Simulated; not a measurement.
## What moves the field gradients of ZrO2?

Cell of run 1: a refined structure from the COD.

Space group P2_1/c (No. 14); a = 5.1420, b = 5.2087, c = 5.3099 Å, β = 99.17°.

```
site  Wyckoff  site symmetry       x       y       z
  Zr       4e              1  0.2751  0.0386  0.2090
  O5       4e              1  0.0734  0.3354  0.3421
  O9       4e              1  0.4506  0.7581  0.4795
```

One atom of each set is listed.

Relaxed positions (PBE, cell held):

Zr (0.2768, 0.0423, 0.2098)
O5 (0.0719, 0.3389, 0.3392)
O9 (0.4479, 0.7581, 0.4795)

All runs are DFT with the program (plane waves and PAW, scalar-relativistic unless spin–orbit coupling is named, Γ-centred meshes, Fermi–Dirac smearing where given) in this cell.

Run 1: PBE, gradients read without the response of the cores, atoms as given; 420 eV, 5×5×5 k-points, smearing 0.02 eV.
Run 2: PBE, gradients read without the response of the cores, atoms relaxed; 420 eV, 5×5×5 k-points, smearing 0.02 eV.
Run 3: r2SCAN, gradients read without the response of the cores, at the relaxed atoms; 500 eV, 5×5×5 k-points, smearing 0.02 eV.

```tsv
run	Zr V_zz (η)	O5 V_zz (η)	O9 V_zz (η)
1	5.59 (0.26)	1.21 (0.47)	1.11 (0.59)
2	?	?	?
3	5.61 (0.13)	1.08 (0.91)	1.17 (0.85)
```

V_zz in 10²¹ V/m².

Question: Estimate the row of run 2.

Answer: Zr: 5.58 (0.13); O5: 1.11 (0.84); O9: 1.13 (0.82). It lies nearest to run 3, from whose tensors on these sites it differs by 0.09 at most (largest principal value of the difference, on O9). Taken one at a time, the positions of the atoms (as given or relaxed) move the tensors on these sites by up to 0.62 (largest principal value of the change, on Zr), the functional (r2SCAN with its higher cutoff) by 0.09 (O9).

Without spin–orbit coupling (the program notes it for Zr) the gradients can shift by some per cent, and by up to a factor of two, as the program warns. In run 1 the atoms aren't at the calculated equilibrium (largest force 0.28 eV/Å). The cell isn't the equilibrium one in run 1 (calculated pressure 6 GPa), and the entry's cell may itself be off.

Timing: 3 timed runs behind this (inputs of 12 atoms) took 23 to 57 s of wall time each, on one thread of Intel Xeon Platinum 8259CL (Skylake/Cascade Lake). Launch command: `dft run input.yaml --threads 1 --pin off --max-ram 3072MiB --backend cpu --events-out ev --progress --plain --runs-dir out`. The hosts were shared, so the times are rough. The program was a development build.
